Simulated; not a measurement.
**5 guesses for NaAg2 and where they end**

Method: DFT PBE, scalar-relativistic, plane waves, PAW. All cells share a 420 eV cutoff and Γ-centred k meshes spaced about 0.3 Å⁻¹ or finer (0.25 for metals, 2π included). No spin polarisation in the final relaxations.

Each guess was relaxed in cell and atoms at zero pressure, within the symmetry of its start. Temperature and zero-point effects are left out. Coordination counts all near atoms (those within 1.25 times the shortest distance at each site; a plus sign parts nearer from farther groups).

```
guess    made from  start group  V start (Å³/atom)                  end group  V end (Å³/atom)  coordination at the end  gap on mesh (eV)  E over the lowest end (meV/atom)
    1  random cell         P3m1               19.5                      P-3m1             20.0           Na 8+6, Ag 8+6                 0                                99
    2   GdAg2 type       I4/mmm               19.6      I4/mmm (MoSi2 (C11b))             21.3          Na 10+4, Ag 4+5                 0                               132
    3   ZnPd2 type       P4/mmm               19.8                          ?                ?                        ?                 ?                                 ?
    4   TiSe2 type        P-3m1               20.1                      P-3m1             19.9             Na 12, Ag 12                 0                               148
    5   CaRh2 type        Fd-3m               21.2  Fd-3m (cubic Laves (C15))             21.5            Na 16, Ag 6+6                 0                                 0
```

Guess 3 as it starts:

```
Na Ag
1.0
     3.21900    0.00000    0.00000
     0.00000    3.21900    0.00000
     0.00000    0.00000   11.46325
Na Ag
2 4
Cartesian
  1.6095 1.6095 3.8559
  1.6095 1.6095 7.6073
  0.0000 0.0000 9.3446
  0.0000 0.0000 2.1187
  0.0000 0.0000 5.7316
  1.6095 1.6095 0.0000
```

Question: Fill in the missing row: what does this guess relax into, and where does it rank?

Answer: It ends in space group P4/mmm (No. 123), with a = 3.078 Å, c = 13.002 Å, 20.5 Å³/atom and no gap. It lies 121 meV/atom over the lowest end, above guess 1 and below guess 2. Counting all near atoms, this end has Na 12, Ag 12 and the lowest (guess 5) has Na 16, Ag 6+6.

```cif
data_structure
_symmetry_space_group_name_H-M 'P4/mmm'
_symmetry_Int_Tables_number 123
_cell_length_a 3.0784
_cell_length_b 3.0784
_cell_length_c 13.0023
_cell_angle_alpha 90.000
_cell_angle_beta 90.000
_cell_angle_gamma 90.000
_cell_volume 123.22
loop_
_atom_site_label
_atom_site_type_symbol
_atom_site_symmetry_multiplicity
_atom_site_Wyckoff_symbol
_atom_site_fract_x
_atom_site_fract_y
_atom_site_fract_z
_atom_site_occupancy
Na1 Na 2 h 0.50000 0.50000 0.32315 1
Ag1 Ag 2 g 0.00000 0.00000 0.85387 1
Ag2 Ag 1 b 0.00000 0.00000 0.50000 1
Ag3 Ag 1 c 0.50000 0.50000 0.00000 1
```

Energies over the elements count from the elements' standard structures at the same level, with no fitted energy shifts.

Question: Is the lowest end bound against the elements?

Answer: Yes: its formation energy is −0.10 eV/atom. A negative formation energy is needed for stability but isn't enough: competing phases decide.

For metals, differences of a few meV/atom aren't resolved. Cells relaxed within their symmetry can be saddle points. The Fd-3m cell has the structure into which a cell as deposited in COD relaxes. Some candidate types were left out of the draw beforehand, so a known form may be missing.

Time and hardware: 12 of the runs behind this (PBE cell relaxation; inputs of 3 to 6 atoms) took 18 s to 3.4 min of wall time each (median 79 s), on one thread of Arm Neoverse N1. Launch command: `dft run input.yaml --threads 1 --pin off --max-ram 2560MiB --backend cpu --events-out ev --progress --plain --runs-dir out`. The hosts were shared, so the times are rough. The program was a development build.
